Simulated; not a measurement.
The system is WC.

```
W C
1.0
     0.00000    2.19268    2.19268
     2.19268    0.00000    2.19268
     2.19268    2.19268    0.00000
W C
1 1
Direct
  0.00000 0.00000 0.00000
  0.50000 0.50000 0.50000
```

Measurements of this composition are mostly on another form, of space group No. 187.

Base run:

| Quantity | Value |
| --- | --- |
| Program | unnamed code |
| Functional | PBEsol |
| Potentials or basis | all-electron LAPW, scalar-relativistic |
| Cutoff | 336 eV (chosen from the basis error) |
| Basis error allowed | 0.001 eV/atom |
| k mesh | 10 × 10 × 10 |
| Occupations | fermi-dirac, width 0.05 eV |
| Spin | no spin polarisation |

Its results: pressure -10.2 GPa.

The run is repeated on the same cell with these changes: functional from PBEsol to r2SCAN. What comes out?

Pressure -5.3 GPa.

Wall time of the runs with 2 atoms in the input: PBEsol band structure, 14 s; r2SCAN band structure, 18 s. They ran on one thread of AMD EPYC 7R43 (Zen 3). This isn't a like-for-like benchmark. The hosts were shared with other jobs. The program was a development build.
